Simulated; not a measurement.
## What moves the field gradients of KNbF6?

Cell of run 1: a computed structure from the Materials Project (it need not be an observed phase), taken as it stands.

```cif
data_KNbF6
_symmetry_space_group_name_H-M 'P4_2/mcm'
_symmetry_Int_Tables_number 132
_cell_length_a 5.2651
_cell_length_b 5.2651
_cell_length_c 9.6203
_cell_angle_alpha 90.000
_cell_angle_beta 90.000
_cell_angle_gamma 90.000
loop_
_atom_site_label
_atom_site_type_symbol
_atom_site_symmetry_multiplicity
_atom_site_Wyckoff_symbol
_atom_site_fract_x
_atom_site_fract_y
_atom_site_fract_z
K K 2 d 0.5000 0.5000 0.2500
Nb Nb 2 a 0.0000 0.0000 0.5000
F5 F 8 o 0.1840 0.8160 0.3593
F9 F 4 j 0.2605 0.7395 0.0000
```

One atom of each set is listed.

All runs are DFT with the program (plane waves and PAW, scalar-relativistic unless spin–orbit coupling is named, Γ-centred meshes, Fermi–Dirac smearing where given) in this cell.

Run 1: PBE, atoms as given; 420 eV, 4×4×2 k-points, smearing 0.02 eV.
Run 2: r2SCAN, atoms as given; 500 eV, 4×4×2 k-points, smearing 0.02 eV.
Run 3: PBE, gradients read without the response of the cores, atoms as given; 420 eV, 4×4×2 k-points, smearing 0.02 eV.

| run | K V_zz (η) | Nb V_zz (η) | F5 V_zz (η) | F9 V_zz (η) |
| --- | --- | --- | --- | --- |
| 1 | 0.69 (0.00) | -1.57 (0.79) | 4.21 (0.13) | 4.03 (0.27) |
| 2 | ? | ? | ? | ? |
| 3 | 0.70 (0.00) | -1.55 (0.81) | 4.32 (0.13) | 4.14 (0.27) |

V_zz in 10²¹ V/m².

Question: Estimate the row of run 2.

Answer: K: 0.77 (0.00); Nb: -1.54 (0.94); F5: 4.37 (0.13); F9: 4.24 (0.25). It lies nearest to run 3, from whose tensors on these sites it differs by 0.11 at most (largest principal value of the difference, on Nb). Taken one at a time, the functional (r2SCAN with its higher cutoff) moves the tensors on these sites by up to 0.21 (largest principal value of the change, on F9), the response of the cores by 0.11 (F5).

Without spin–orbit coupling (the program notes it for Nb) the gradients can shift by some per cent, and by up to a factor of two, as the program warns. In runs 1, 2, 3 the atoms aren't at the calculated equilibrium (largest force 0.48, 0.77, 0.48 eV/Å).

Run times: 3 timed runs behind this (inputs of 16 atoms) needed 23 to 50 s of wall time each, on one thread of Arm Neoverse V1. Launch command: `dft run input.yaml --threads 1 --pin off --max-ram 2560MiB --backend cpu --events-out ev --progress --plain --runs-dir out`. The hosts were shared, and the program was a development build.
